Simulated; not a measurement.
Structure: TeO2 (P4_12_12) from a database of computed structures, at its r2SCAN minimum. Space group P4_12_12 (No. 92), tetragonal; conventional cell a = 4.844 Å, c = 7.704 Å, 15.07 Å³ an atom. Around Te lie 4 O at 1.88–2.13 Å; around O lie 2 Te at 1.88–2.13 Å.

```xyz
12
Lattice="4.8445 0.0000 0.0000 0.0000 4.8445 0.0000 0.0000 0.0000 7.7039" Properties=species:S:1:pos:R:3 pbc="T T T"
Te    4.6996    4.6996    3.8520
Te    2.5672    2.2773    5.7779
Te    2.2773    2.5672    1.9260
Te    0.1449    0.1449    0.0000
O     3.5756    4.1715    2.4344
O     1.2689    0.6730    6.2864
O     4.1715    3.5756    5.2695
O     1.7493    3.6911    0.5085
O     0.6730    1.2689    1.4175
O     1.1534    3.0952    3.3435
O     3.6911    1.7493    7.1955
O     3.0952    1.1534    4.3604
```

4 runs of a PAW code on this cell differ in the functional (and in the settings that go with it). Levels are in eV from each run's valence top; v1 is the last filled band, c1 the first empty one.

Run A, mean stress -1.5 GPa (compression positive):
```tsv
point	v2	v1	c1	c2
Γ	-1.14	-0.20	4.41	5.63
X	-0.18	-0.18	4.57	4.57
M	-0.40	-0.40	4.78	4.78
Z	-0.46	-0.46	5.11	5.11
```

Run B, mean stress 0.0 GPa (compression positive):
```tsv
point	v2	v1	c1	c2
Γ	-0.90	-0.24	3.64	4.82
X	-0.14	-0.14	3.82	3.82
M	-0.40	-0.40	4.03	4.03
Z	-0.42	-0.42	4.33	4.33
```

Run C, mean stress -1.6 GPa (compression positive):
```tsv
point	v2	v1	c1	c2
Γ	-1.17	-0.21	5.14	6.37
X	-0.18	-0.18	5.29	5.29
M	-0.41	-0.41	5.51	5.51
Z	-0.48	-0.48	5.84	5.84
```

Run D, mean stress +5.5 GPa (compression positive):
```tsv
point	v2	v1	c1	c2
Γ	-0.77	-0.26	3.24	4.41
X	-0.12	-0.12	3.43	3.43
M	-0.40	-0.40	3.64	3.64
Z	-0.40	-0.40	3.91	3.91
```

Question: Match the runs to PBE, r2SCAN, HSE06, PBE0.

Answer: A is HSE06, B is r2SCAN, C is PBE0, D is PBE. In order of the gap: PBE 3.04, r2SCAN 3.43, HSE06 4.16, PBE0 4.88 eV. The stress vanishes for r2SCAN, which relaxed the cell.

No spin polarisation and no zero-point or thermal motion.

No spin-orbit coupling is included; it can move band edges with weight on the heavy atoms by tenths of an eV.

The stress of a hybrid is loosely converged in these runs.

The meshes of the hybrids are coarse, so their gaps aren't converged to the digits shown.

Wall-clock times with 12 atoms in the input: r2SCAN single point, 5.5 s; PBE band structure, 5.5 s; r2SCAN relaxation, 10 s; PBE relaxation, 20 s; HSE06 single point, 51 s; PBE0 single point, 72 s. They ran on one NVIDIA H100 GPU, with 2 threads of AMD EPYC 7R13 (Zen 3). The times give a sense of scale, and aren't a controlled comparison. The hosts were shared, so the times are rough. The program was a development build.
